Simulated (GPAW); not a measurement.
Runs of GPAW 26.7.0 on TlCl. It takes space group Pm-3m (No. 221, cubic). Conventional cell: a = 3.834 Å, b = 3.834 Å, c = 3.834 Å, α = 90.00°, β = 90.00°, γ = 90.00°. Around Tl (site symmetry m-3m) lie 8 Cl at 3.32 Å. Cl (site symmetry m-3m) is surrounded by 8 Tl at 3.32 Å. 

| task | level | potentials or basis | k mesh | cutoff (eV) | smearing | response ecut | maxiter | response k mesh | response bands | kernels | gap on the mesh (eV) | pressure (GPa) |
| --- | --- | --- | --- | --- | --- | --- | --- | --- | --- | --- | --- | --- |
| dielectric tensor | PBE | GPAW PAW data sets (gpaw-data 1.2.1), pw | 6 × 6 × 6 | 450 | fermi-dirac 0.001 eV | 80 eV | 150 | 18 × 18 × 18 | 30 | ["RPA", "ALDA", "Bootstrap"] | 2.03 | - |
| band structure | PBEsol | PAW data sets generated in the run's folder for this functional, pw | 7 × 7 × 7 | 600 | fermi-dirac 0.05 eV | - | 150 | - | - | - | - | -1.5 |
| single point | PBE | GPAW PAW data sets (gpaw-data 1.2.1), pw | 6 × 6 × 6 | 450 | fermi-dirac 0.05 eV | - | 120 | - | - | - | 2.03 | (a) |
| dielectric tensor | LDA | the program's PAW data sets (release 1.2.1) made for this functional, pw | 6 × 6 × 6 | 450 | fermi-dirac 0.001 eV | 80 eV | 150 | 18 × 18 × 18 | 30 | ["RPA", "ALDA_X", "LR0.1"] | 1.82 | - |
| single point | LDA | the program's PAW data sets (release 1.2.1) made for this functional, pw | 6 × 6 × 6 | 450 | fermi-dirac 0.05 eV | - | 120 | - | - | - | 1.82 | -4.3 |

Alike in all rows: no spin polarisation; cell as given.

Estimate the missing entries.

(a) 0.2.

Caveats: spin-orbit coupling is left out, which as a rule narrows the gap of such compounds by several tenths of an eV (some runs); the long-wavelength limit can be off by a per cent or two (some runs); the cutoff is short for stress and forces, so pressures can be off by a GPa or more (some runs); spin-orbit coupling is left out, which moves the levels of the heavy elements (some runs).

A k mesh can miss the band edges, and the runs leave out spin-orbit coupling on Tl.

Timing: 5 timed runs behind this (inputs of 2 atoms) took 4.1 s to 2.4 min of wall time each (median 79 s), on one thread of AMD EPYC 7571 or Intel Xeon 6975P-C (Granite Rapids). Of these: LDA single point, 4.1 s; PBE single point, 4.4 s; PBEsol band structure, 79 s. The times give a sense of scale, and aren't a controlled comparison. The hosts were shared, so the times are rough.
